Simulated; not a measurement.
# YGa₂: pressure and energy less free atoms against volume scale

Periodic Kohn-Sham DFT of a crystal at fixed atoms, scaled to volume_scale times the given cell; pressure positive in compression, energy less spherical unpolarised free atoms, largest_vzz the field gradient of largest size among the nuclei. The results are calculated, by an electronic-structure code.

The cell before it is scaled or strained (space group P6/mmm, No. 191):
```
CELL_PARAMETERS angstrom
4.21100 0.00000 0.00000
-2.10550 3.64680 0.00000
0.00000 0.00000 4.11200
ATOMIC_POSITIONS crystal
Y 0.00000 0.00000 0.00000
Ga 0.33333 0.66667 0.50000
Ga 0.66667 0.33333 0.50000
```

Settings of every row: method all-electron LAPW; functional LDA; relativity scalar; k mesh 11x11x10; filling fermi-dirac; smearing width 0.03 eV; basis error target 1 meV/atom; nucleus gaussian.

Atom start moment: 0 on all atoms.

```csv
row,volume scale,V (Å³/atom),pressure (GPa),energy less free atoms (eV/atom)
1,0.94,19.786,-0.978,-4.8512
2,0.98,20.628,-4.34,-4.8369
3,1,21.049,-5.745,-4.8236
4,1.01,21.259,?,?
5,1.04,21.891,-8.098,-4.787
```

Question: what pressure and energy less free atoms should row 4 give?

Worked fit of pressure. Take u = (V_r/V)^(2/3) − 1 with V_r = 20.838 Å³ an atom, which is twice the finite (Eulerian) strain; such expansions in the strain, on which the Birch-Murnaghan equation of state is built, carry the rest volume and the bulk modulus. The shown rows have u = 0.03514, 0.00678, -0.00669, -0.03233. Least squares give pressure = −5.0623 + 104.586 × u + 331 × u² GPa; a straight line predicts inner rows, each left out in turn, worse (root mean square 0.25 against 0.0043 GPa). The rows lie off it by 0.000, -0.002, 0.002, 0.000. The withheld row has u = -0.01325, so the fit gives −5.0623 + 104.586 × (-0.01325) + 331 × (-0.01325)² = -6.390 GPa.

The calculation gave -6.388 GPa. The fit lies 0.002 GPa (0.028 % of the column's range) below it; its largest miss of a shown row is 0.002 GPa.

Worked fit of energy less free atoms. Take u = (V_r/V)^(2/3) − 1 with V_r = 20.838 Å³ an atom, which is twice the finite (Eulerian) strain; such expansions in the strain, on which the Birch-Murnaghan equation of state is built, carry the rest volume and the bulk modulus. The shown rows have u = 0.03514, 0.00678, -0.00669, -0.03233. Least squares give energy less free atoms = −4.83072 − 0.9838 × u + 11.409 × u² eV/atom; a straight line predicts inner rows, each left out in turn, worse (root mean square 0.0085 against 6.5e-05 eV/atom). All shown rows lie on it to the printed digit. The withheld row has u = -0.01325, so the fit gives −4.83072 − 0.9838 × (-0.01325) + 11.409 × (-0.01325)² = -4.8157 eV/atom.

The calculation gave -4.8156 eV/atom. The fit lies 0.0001 eV/atom (0.16 % of the column's range) below it, one unit of the last digit.

Cost: 5 timed runs behind this (inputs of 3 atoms) needed 80 s to 1.9 min of wall time each (median 86 s), on one thread of Arm Neoverse V2. Launch command: `dft run input.yaml --threads 1 --pin off --max-ram 4096MiB --backend cpu --events-out ev --progress --plain --runs-dir out`. The hosts were shared, and the program was a development build.
